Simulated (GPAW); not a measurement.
# SiC (Moissanite 3C) (F-43m) in GPAW: notebook

One crystal, SiC (Moissanite 3C), is run at these levels: revPBE, BLYP, PBE; tasks: relaxation of cell and atoms, single point.

All numbers are computed with GPAW 26.7.0; they aren't measurements. Logs are shortened: lines on timing, memory, paths and dates and some standing lists are left out, and cuts for length are marked. The log counts tension as positive stress, the text compression.

**Measured values to compare with.**

“Insight into the structural, elastic and electronic properties of a new orthorhombic 6O-SiC polytype”, 2020, pmc:7200658 quotes, for a bulk crystal of SiC: band gap 2.4 eV (indirect).

The results are compared with them further down.

## Step 1: Starting point

It takes space group F-43m (No. 216, cubic). Conventional cell: a = 4.358 Å, b = 4.358 Å, c = 4.358 Å, α = 90.00°, β = 90.00°, γ = 90.00°. Si (site symmetry -43m) has 4 C at 1.89 Å as nearest neighbours. C (site symmetry -43m) is surrounded by 4 Si at 1.89 Å.

## Step 2: Relaxation of cell and atoms, revPBE

run.py reads:

```python
from ase import Atoms
from ase.filters import FrechetCellFilter
from ase.io import write
from ase.optimize import BFGS
from gpaw import GPAW, PW

atoms = Atoms(['Si', 'C'],
              cell=[[0.0, 2.179, 2.179],
                    [2.179, 0.0, 2.179],
                    [2.179, 2.179, 0.0]],
              scaled_positions=[[0.0, 0.0, 0.0],
                                [0.75, 0.75, 0.75]],
              pbc=True)

calc = GPAW(mode=PW(800),
            xc='revPBE',
            kpts={'size': (10, 10, 10), 'gamma': True},
            occupations={'name': 'fermi-dirac', 'width': 0.05},
            nbands=11,
            convergence={'density': 1e-05, 'forces': 0.0001},
            maxiter=150,
            txt='gpaw.txt')
atoms.calc = calc
opt = BFGS(FrechetCellFilter(atoms), trajectory='relax.traj', logfile='-')
done = opt.run(fmax=0.05, steps=40)
calc.write('gs.gpw')
write('result.traj', atoms)
print('Converged:', done)
print('Cell:', atoms.cell.cellpar().round(4))
print('Volume:', round(atoms.get_volume(), 4))
print(atoms.get_scaled_positions().round(5))
```

Potentials or basis: the program's PAW data sets (release 1.2.1) made for this functional, pw.

The run is started by

```sh
$ OMP_NUM_THREADS=1 python run.py
```

gpaw.txt:

```text
__  _  _
 | _ |_)|_||  |
 |__||  | ||/\| - 26.7.0

Input parameters:
  mode=PW(ecut=800.0),
  convergence={'density': 1e-05, 'forces': 0.0001},
  kpts=MonkhorstPack(size=(10, 10, 10), gamma=True),
  maxiter=150,
  nbands=11,
  occupations=Occupations(name='fermi-dirac', width=0.05),
  xc=XC(name='revPBE')

Diagonalizing LCAO Hamiltonian
Converting LCAO to pw mode

                 C

       Si

Atoms  # Å, Bohr magnetons
|   | symbol |        x |        y |        z |    initial magnetic moments |
|---|--------|----------|----------|----------|-----------------------------|
| 0 |     Si | 0.000000 | 0.000000 | 0.000000 | ( 0.0000,  0.0000,  0.0000) |
| 1 |      C | 3.268500 | 3.268500 | 3.268500 | ( 0.0000,  0.0000,  0.0000) |

Unit cell  # Å
| periodic |        x |        y |        z |  lengths |    angles |
|----------|----------|----------|----------|----------|-----------|
|      yes | 0.000000 | 2.179000 | 2.179000 | 3.081571 | 60.000000 |
|      yes | 2.179000 | 0.000000 | 2.179000 | 3.081571 | 60.000000 |
|      yes | 2.179000 | 2.179000 | 0.000000 | 3.081571 | 60.000000 |

Number of symmetries: 24
Symmetry operations  # r_c * U_cc + t_c -> r_c
|    | kind |            matrix            |
|----|------|------------------------------|
|  0 |  E   |  1, 0, 0,  0, 1, 0,  0, 0, 1 |
|  1 |  σ   |  1, 0, 0,  0, 0, 1,  0, 1, 0 |
|  2 |  σ   |  1, 0,-1,  0, 1,-1,  0, 0,-1 |
|  3 |  C3  |  1, 0,-1,  0, 0,-1,  0, 1,-1 |
|  4 |  C3  |  1,-1, 0,  0,-1, 1,  0,-1, 0 |
|  5 |  σ   |  1,-1, 0,  0,-1, 0,  0,-1, 1 |
|  6 |  σ   |  0, 1, 0,  1, 0, 0,  0, 0, 1 |
|  7 |  C3  |  0, 1, 0,  0, 0, 1,  1, 0, 0 |
|  8 |  C2  |  0, 1,-1,  1, 0,-1,  0, 0,-1 |
[... 148 lines left out ...]
SCF iterations
|iter     | |      energy | eigst |  dens |force |
|---------|-|-------------|-------|-------|------|
|iter:   1| |  -15.857018 | -0.14 |       |      |
|iter:   2| |  -15.495140 | -2.42 | -0.57 |      |
|iter:   3| |  -14.286458 | -0.88 | -0.61 |      |
|iter:   4| |  -14.295341 | -2.92 | -1.32 |      |
|iter:   5| |  -14.299411 | -3.42 | -1.68 |      |
|iter:   6| |  -14.299487 | -5.32 | -2.70 |      |
|iter:   7| |  -14.299496c| -6.48 | -3.23 |      |
|iter:   8| |  -14.299496c| -8.01c| -4.09 |      |
|iter:   9| |  -14.299496c| -7.99c| -4.96 |      |
|iter:  10| |  -14.299496c| -8.88c| -5.57c|      |
|iter:  11| |  -14.299496c|-10.39c| -6.60c|-15.92c|

Converged in 11 steps
Energy contributions relative to reference atoms: (reference = -8917.763755)

Energy contributions:
  Kinetic:          16.548006
  Coulomb:         -13.982448
  Zero:             -0.013796
  External:          0.000000
  Xc:              -16.851259
  Entropy:          -0.000000
  Spinorbit:         0.000000
  ----------------------------
[... 67 lines left out ...]
|  3 |  C3  |  1, 0,-1,  0, 0,-1,  0, 1,-1 |
|  4 |  C3  |  1,-1, 0,  0,-1, 1,  0,-1, 0 |
|  5 |  σ   |  1,-1, 0,  0,-1, 0,  0,-1, 1 |
|  6 |  σ   |  0, 1, 0,  1, 0, 0,  0, 0, 1 |
|  7 |  C3  |  0, 1, 0,  0, 0, 1,  1, 0, 0 |
|  8 |  C2  |  0, 1,-1,  1, 0,-1,  0, 0,-1 |
[... 148 lines left out ...]
SCF iterations
|iter     | |      energy | eigst |  dens |force |
|---------|-|-------------|-------|-------|------|
|iter:   1| |  -14.307685 | -2.13 |       |      |
|iter:   2| |  -14.307596 | -5.78 | -2.34 |      |
|iter:   3| |  -14.307193c| -4.10 | -2.37 |      |
|iter:   4| |  -14.307180c| -5.74 | -3.00 |      |
|iter:   5| |  -14.307179c| -6.46 | -3.45 |      |
|iter:   6| |  -14.307180c| -7.75c| -4.20 |      |
|iter:   7| |  -14.307180c| -8.59c| -5.08c|      |
|iter:   8| |  -14.307180c| -9.34c| -5.77c|-15.55c|

Converged in 8 steps
Energy contributions relative to reference atoms: (reference = -8917.763755)

Energy contributions:
  Kinetic:          15.560109
  Coulomb:         -13.220776
  Zero:             -0.012863
  External:          0.000000
  Xc:              -16.633650
  Entropy:          -0.000000
  Spinorbit:         0.000000
  ----------------------------
  Free energy:     -14.307180
  Extrapolated:    -14.307180
[... 26 lines left out ...]
Stress tensor  # eV/Ang^3
|         x |         y |         z |
|-----------|-----------|-----------|
| -0.029717 |  0.000000 |  0.000000 |
|  0.000000 | -0.029717 |  0.000000 |
|  0.000000 |  0.000000 | -0.029717 |

Forces  # eV/Ang
|       x |        y |        z |
|---------|----------|----------|
| 0.00000 | -0.00000 | -0.00000 |  # Si   0
| 0.00000 | -0.00000 | -0.00000 |  # C    1

Interpolating wave functions to new cell

                 C

       Si

Atoms  # Å, Bohr magnetons
|   | symbol |        x |        y |         z |    initial magnetic moments |
|---|--------|----------|----------|-----------|-----------------------------|
| 0 |     Si | 0.000000 | 0.000000 | -0.000000 | ( 0.0000,  0.0000,  0.0000) |
| 1 |      C | 3.302447 | 3.302447 |  3.302447 | ( 0.0000,  0.0000,  0.0000) |

Unit cell  # Å
| periodic |         x |        y |         z |  lengths |    angles |
|----------|-----------|----------|-----------|----------|-----------|
|      yes | -0.000000 | 2.201632 |  2.201632 | 3.113577 | 60.000000 |
|      yes |  2.201632 | 0.000000 |  2.201632 | 3.113577 | 60.000000 |
|      yes |  2.201632 | 2.201632 | -0.000000 | 3.113577 | 60.000000 |

Number of symmetries: 24
Symmetry operations  # r_c * U_cc + t_c -> r_c
|    | kind |            matrix            |
|----|------|------------------------------|
|  0 |  E   |  1, 0, 0,  0, 1, 0,  0, 0, 1 |
|  1 |  σ   |  1, 0, 0,  0, 0, 1,  0, 1, 0 |
|  2 |  σ   |  1, 0,-1,  0, 1,-1,  0, 0,-1 |
|  3 |  C3  |  1, 0,-1,  0, 0,-1,  0, 1,-1 |
|  4 |  C3  |  1,-1, 0,  0,-1, 1,  0,-1, 0 |
|  5 |  σ   |  1,-1, 0,  0,-1, 0,  0,-1, 1 |
|  6 |  σ   |  0, 1, 0,  1, 0, 0,  0, 0, 1 |
|  7 |  C3  |  0, 1, 0,  0, 0, 1,  1, 0, 0 |
|  8 |  C2  |  0, 1,-1,  1, 0,-1,  0, 0,-1 |
[... 148 lines left out ...]
SCF iterations
|iter     | |      energy | eigst |  dens |force |
|---------|-|-------------|-------|-------|------|
|iter:   1| |  -14.317068 | -1.46 |       |      |
|iter:   2| |  -14.316628 | -5.12 | -1.99 |      |
|iter:   3| |  -14.314655c| -3.43 | -2.03 |      |
|iter:   4| |  -14.314592c| -5.07 | -2.64 |      |
|iter:   5| |  -14.314588c| -5.75 | -3.11 |      |
|iter:   6| |  -14.314589c| -7.04 | -3.84 |      |
|iter:   7| |  -14.314589c| -7.93c| -4.75 |      |
|iter:   8| |  -14.314589c| -8.67c| -5.40c|      |
|iter:   9| |  -14.314589c| -9.87c| -6.34c|-15.88c|

Converged in 9 steps
Energy contributions relative to reference atoms: (reference = -8917.763755)

Energy contributions:
  Kinetic:          13.436124
  Coulomb:         -11.580625
  Zero:             -0.010818
  External:          0.000000
  Xc:              -16.159271
  Entropy:          -0.000000
  Spinorbit:         0.000000
  ----------------------------
  Free energy:     -14.314589
  Extrapolated:    -14.314589
[... 26 lines left out ...]
Stress tensor  # eV/Ang^3
|         x |         y |         z |
|-----------|-----------|-----------|
| -0.000860 | -0.000000 |  0.000000 |
| -0.000000 | -0.000860 | -0.000000 |
|  0.000000 | -0.000000 | -0.000860 |

Forces  # eV/Ang
|        x |       y |        z |
|----------|---------|----------|
|  0.00000 | 0.00000 |  0.00000 |  # Si   0
| -0.00000 | 0.00000 | -0.00000 |  # C    1

# Writing to gs.gpw (mode='')
```

It took 37 s on 1 thread of Arm Neoverse V1, shared host; peak memory 0.18 GiB.

Results:

```
Free energy                            : -14.3146 eV
Relaxed volume                         : 10.67 Å³/atom
Relaxed cell                           : a = 3.114 Å, b = 3.114 Å, c = 3.114 Å, α = 60.00°, β = 60.00°, γ = 60.00°
Space group after relaxing (to 0.05 Å) : F-43m (No. 216)
Energy gained by relaxing              : 7.5 meV/atom
Ionic steps                            : 3
Pressure after relaxing                : 0.1 GPa
Band gap on the k mesh                 : 1.38 eV, indirect (least direct gap 4.52 eV)
```

Step by step:
| step | energy change (eV) | largest force (eV/Å) | pressure (GPa) | volume (Å³) |
| --- | --- | --- | --- | --- |
| 1 | 0.0000 | 0.0000 | 6.99 | 20.69 |
| 2 | -0.0077 | 0.0000 | 4.76 | 20.89 |
| 3 | -0.0151 | 0.0000 | 0.14 | 21.34 |

Final structure:
```
Si C
1.0
     0.00000    2.20163    2.20163
     2.20163    0.00000    2.20163
     2.20163    2.20163    0.00000
Si C
1 1
Direct
  0.00000 0.00000 0.00000
  0.75000 0.75000 0.75000
```

Caveat: the real-space grid changes only in steps as the cell moves.

## Step 3: Relaxation of cell and atoms, BLYP

run.py reads:

```python
from ase.filters import FrechetCellFilter
from ase.io import read, write
from ase.optimize import FIRE
from gpaw import GPAW, PW, setup_paths

setup_paths.insert(0, '.')

atoms = read('POSCAR')

calc = GPAW(mode=PW(800),
            xc='BLYP',
            kpts={'size': (10, 10, 10), 'gamma': True},
            occupations={'name': 'fermi-dirac', 'width': 0.05},
            nbands=11,
            convergence={'density': 1e-05, 'forces': 0.0001},
            eigensolver='davidson',
            maxiter=150,
            txt='gpaw.txt')
atoms.calc = calc
opt = FIRE(FrechetCellFilter(atoms), trajectory='relax.traj', logfile='-')
done = opt.run(fmax=0.02, steps=60)
calc.write('gs.gpw')
write('result.traj', atoms)
print('Converged:', done)
print('Cell:', atoms.cell.cellpar().round(4))
print('Volume:', round(atoms.get_volume(), 4))
print(atoms.get_scaled_positions().round(5))
```

POSCAR reads:

```
SiC
1.0
    0.0000000000      2.1790000000      2.1790000000
    2.1790000000      0.0000000000      2.1790000000
    2.1790000000      2.1790000000      0.0000000000
Si C
1 1
Direct
    0.0000000000      0.0000000000      0.0000000000
    0.7500000000      0.7500000000      0.7500000000
```

Potentials or basis: PAW data sets generated in the run's folder for this functional, pw.

The run is started by

```sh
$ gpaw-setup -f BLYP C Si
$ OMP_NUM_THREADS=1 python run.py
```

gpaw.txt:

```text
__  _  _
 | _ |_)|_||  |
 |__||  | ||/\| - 26.7.0

Input parameters:
  mode=PW(ecut=800.0),
  convergence={'density': 1e-05, 'forces': 0.0001},
  eigensolver=Davidson(niter=2),
  kpts=MonkhorstPack(size=(10, 10, 10), gamma=True),
  maxiter=150,
  nbands=11,
  occupations=Occupations(name='fermi-dirac', width=0.05),
  xc=XC(name='BLYP')

Diagonalizing LCAO Hamiltonian
Converting LCAO to pw mode

                 C

       Si

Atoms  # Å, Bohr magnetons
|   | symbol |        x |        y |        z |    initial magnetic moments |
|---|--------|----------|----------|----------|-----------------------------|
| 0 |     Si | 0.000000 | 0.000000 | 0.000000 | ( 0.0000,  0.0000,  0.0000) |
| 1 |      C | 3.268500 | 3.268500 | 3.268500 | ( 0.0000,  0.0000,  0.0000) |

Unit cell  # Å
| periodic |        x |        y |        z |  lengths |    angles |
|----------|----------|----------|----------|----------|-----------|
|      yes | 0.000000 | 2.179000 | 2.179000 | 3.081571 | 60.000000 |
|      yes | 2.179000 | 0.000000 | 2.179000 | 3.081571 | 60.000000 |
|      yes | 2.179000 | 2.179000 | 0.000000 | 3.081571 | 60.000000 |

Number of symmetries: 24
Symmetry operations  # r_c * U_cc + t_c -> r_c
|    | kind |            matrix            |
|----|------|------------------------------|
|  0 |  E   |  1, 0, 0,  0, 1, 0,  0, 0, 1 |
[... 1214 lines left out ...]
| 0 |     Si | 0.000000 | 0.000000 | -0.000000 | ( 0.0000,  0.0000,  0.0000) |
| 1 |      C | 3.314348 | 3.314348 |  3.314348 | ( 0.0000,  0.0000,  0.0000) |

Unit cell  # Å
| periodic |         x |         y |         z |  lengths |    angles |
|----------|-----------|-----------|-----------|----------|-----------|
|      yes | -0.000000 |  2.209566 |  2.209566 | 3.124798 | 60.000000 |
|      yes |  2.209566 | -0.000000 |  2.209566 | 3.124798 | 60.000000 |
|      yes |  2.209566 |  2.209566 | -0.000000 | 3.124798 | 60.000000 |

Number of symmetries: 24
Symmetry operations  # r_c * U_cc + t_c -> r_c
|    | kind |            matrix            |
|----|------|------------------------------|
|  0 |  E   |  1, 0, 0,  0, 1, 0,  0, 0, 1 |
|  1 |  σ   |  1, 0, 0,  0, 0, 1,  0, 1, 0 |
|  2 |  σ   |  1, 0,-1,  0, 1,-1,  0, 0,-1 |
|  3 |  C3  |  1, 0,-1,  0, 0,-1,  0, 1,-1 |
|  4 |  C3  |  1,-1, 0,  0,-1, 1,  0,-1, 0 |
|  5 |  σ   |  1,-1, 0,  0,-1, 0,  0,-1, 1 |
|  6 |  σ   |  0, 1, 0,  1, 0, 0,  0, 0, 1 |
|  7 |  C3  |  0, 1, 0,  0, 0, 1,  1, 0, 0 |
|  8 |  C2  |  0, 1,-1,  1, 0,-1,  0, 0,-1 |
[... 148 lines left out ...]
SCF iterations
|iter     | |      energy | eigst |  dens |force |
|---------|-|-------------|-------|-------|------|
|iter:   1| |  -13.545179 |       |       |      |
|iter:   2| |  -13.545179 | -8.65c| -4.11 |      |
|iter:   3| |  -13.545179c| -7.47c| -4.13 |      |
|iter:   4| |  -13.545179c| -8.64c| -4.69 |      |
|iter:   5| |  -13.545179c| -9.76c| -5.13c|      |
|iter:   6| |  -13.545179c|-10.75c| -5.83c|-15.72c|

Converged in 6 steps
Energy contributions relative to reference atoms: (reference = -8919.839942)

Energy contributions:
  Kinetic:          13.492071
  Coulomb:         -11.384748
  Zero:             -0.001483
  External:          0.000000
  Xc:              -15.651019
  Entropy:          -0.000000
  Spinorbit:         0.000000
  ----------------------------
  Free energy:     -13.545179
  Extrapolated:    -13.545179
[... 26 lines left out ...]
Stress tensor  # eV/Ang^3
|         x |         y |         z |
|-----------|-----------|-----------|
|  0.001759 | -0.000000 | -0.000000 |
| -0.000000 |  0.001759 |  0.000000 |
| -0.000000 |  0.000000 |  0.001759 |

Forces  # eV/Ang
|        x |       y |        z |
|----------|---------|----------|
| -0.00000 | 0.00000 | -0.00000 |  # Si   0
|  0.00000 | 0.00000 |  0.00000 |  # C    1

# Writing to gs.gpw (mode='')
```

stdout:

```text
Step          Energy          fmax
FIRE:    0      -13.521382        0.563229
FIRE:    1      -13.530169        0.441583
FIRE:    2      -13.540805        0.229543
FIRE:    3      -13.545201        0.022273
FIRE:    4      -13.545185        0.021153
FIRE:    5      -13.545179        0.018977
Converged: True
Cell: [ 3.1248  3.1248  3.1248 60.     60.     60.    ]
Volume: 21.575
[[0.   0.   0.  ]
 [0.75 0.75 0.75]]
```

Wall time 62 s (1 thread of Arm Neoverse V1, shared host); peak memory 0.2 GiB.

Results:

* Free energy: -13.5452 eV
* Relaxed volume: 10.79 Å³/atom
* Relaxed cell: a = 3.125 Å, b = 3.125 Å, c = 3.125 Å, α = 60.00°, β = 60.00°, γ = 60.00°
* Space group after relaxing (to 0.05 Å): F-43m (No. 216)
* Energy gained by relaxing: 11.9 meV/atom
* Ionic steps: 6
* Pressure after relaxing: -0.3 GPa
* Band gap on the k mesh: 1.73 eV, indirect (least direct gap 4.77 eV)

Step by step:
| step | energy change (eV) | largest force (eV/Å) | pressure (GPa) | volume (Å³) |
| --- | --- | --- | --- | --- |
| 1 | 0.0000 | 0.0000 | 8.72 | 20.69 |
| 2 | -0.0088 | 0.0000 | 6.78 | 20.87 |
| 3 | -0.0194 | 0.0000 | 3.47 | 21.18 |
| 4 | -0.0238 | 0.0000 | -0.33 | 21.58 |
| 5 | -0.0238 | 0.0000 | -0.31 | 21.58 |
| 6 | -0.0238 | 0.0000 | -0.28 | 21.58 |

Final structure:
```cif
data_structure
_symmetry_space_group_name_H-M 'P 1'
_symmetry_Int_Tables_number 1
_cell_length_a 3.1248
_cell_length_b 3.1248
_cell_length_c 3.1248
_cell_angle_alpha 60.000
_cell_angle_beta 60.000
_cell_angle_gamma 60.000
_cell_volume 21.57
loop_
_atom_site_label
_atom_site_type_symbol
_atom_site_fract_x
_atom_site_fract_y
_atom_site_fract_z
_atom_site_occupancy
Si1 Si 0.00000 0.00000 0.00000 1
C1 C 0.75000 0.75000 0.75000 1
```

Caveat: the real-space grid changes only in steps as the cell moves. Zero-point motion and thermal expansion aren't in these numbers.

## Step 4: Single point, PBE

run.py reads:

```python
from ase.dft.bandgap import bandgap
from ase.io import read, write
from ase.units import Bohr, GPa
from gpaw import GPAW, PW
from gpaw.elf import elf_from_dft_calculation

atoms = read('SiC.xyz')

calc = GPAW(mode=PW(800),
            xc='PBE',
            kpts={'size': (10, 10, 10), 'gamma': True},
            occupations={'name': 'methfessel-paxton', 'order': 0, 'width': 0.012},
            nbands=11,
            convergence={'density': 1e-05, 'energy': 1e-05},
            maxiter=150,
            txt='gpaw.txt')
atoms.calc = calc
energy = atoms.get_potential_energy()
forces = atoms.get_forces()
stress = atoms.get_stress()
calc.write('gs.gpw')
write('result.traj', atoms)
print(f'Energy: {energy:.6f} eV')
print('Forces (eV/A):')
print(forces.round(4))
print('Stress (GPa):', (stress / GPa).round(3))
print('Fermi level:', round(calc.get_fermi_level(), 4), 'eV')
print(f'Gap: {bandgap(calc)[0]:.4f} eV, direct: {bandgap(calc, direct=True)[0]:.4f} eV')

# fields on the real-space grid
write('density.cube', atoms, data=calc.get_pseudo_density() * Bohr**3)
write('potential.cube', atoms, data=calc.get_electrostatic_potential())
write('elf.cube', atoms, data=elf_from_dft_calculation(calc).data)
```

SiC.xyz reads:

```xyz
2
Lattice="0.0000000000 2.1790000000 2.1790000000 2.1790000000 0.0000000000 2.1790000000 2.1790000000 2.1790000000 0.0000000000" Properties=species:S:1:pos:R:3 pbc="T T T"
Si     0.0000000000      0.0000000000      0.0000000000
C      3.2685000000      3.2685000000      3.2685000000
```

Potentials or basis: GPAW PAW data sets (gpaw-data 1.2.1), pw.

The run is started by

```sh
$ OMP_NUM_THREADS=1 python run.py
```

Run time: 14 s. Hardware: 1 thread of Arm Neoverse V1, shared host; peak memory 0.15 GiB.

It converged, with:

```yaml
Free_energy: -14.9802 eV
Pressure: 4.5 GPa
Band_gap_on_the_k_mesh: 1.35 eV, indirect (least direct gap 4.54 eV)
```

Levels at points of the mesh, in eV from the valence-band top:
```tsv
k point	band 2	band 3	band 4	band 5	band 6	band 7
(0.00, 0.00, 0.00)	0.00	0.00	0.00	6.26	7.30	7.30
(0.50, 0.50, 0.00)	-7.80	-3.19	-3.19	1.35	4.31	14.03
(0.50, 0.50, 0.50)	-8.55	-1.05	-1.05	5.43	7.22	7.22
```

## Step 5: Summary

```csv
task,level,potentials or basis,cell,smearing,optimizer,fmax,max steps,convergence,eigensolver,gap on the mesh (eV),pressure (GPa),relaxed volume (Å³/atom)
relaxation of cell and atoms,revPBE,"the program's PAW data sets (release 1.2.1) made for this functional, pw",relaxed,fermi-dirac 0.05 eV,BFGS,0.05 eV/Å,40,density=1e-05 forces=0.0001,-,1.38,0.1,10.67
relaxation of cell and atoms,BLYP,"PAW data sets generated in the run's folder for this functional, pw",relaxed,fermi-dirac 0.05 eV,FIRE,0.02 eV/Å,60,density=1e-05 forces=0.0001,davidson,1.73,-0.3,10.79
single point,PBE,"GPAW PAW data sets (gpaw-data 1.2.1), pw",as given,gaussian 0.012 eV,-,-,-,-,-,1.35,4.5,-
```

Alike in all rows: no spin polarisation; k mesh 10 × 10 × 10; cutoff (eV) 800.

Caveats: the real-space grid changes only in steps as the cell moves (some runs).

Absolute energies hang on the potentials; compare differences alone.

## Step 6: Comparison with measurements

Step 4. A measured gap of SiC is 2.4 eV (indirect; quoted in “Insight into the structural, elastic and electronic properties of a new orthorhombic 6O-SiC polytype”, 2020, pmc:7200658); the calculated 1.35 eV misses it by -1.05 eV. The value is that of PBE on a finite k mesh, which can miss the band edges, without temperature or zero-point motion. Semilocal functionals fall short of measured gaps as a rule.
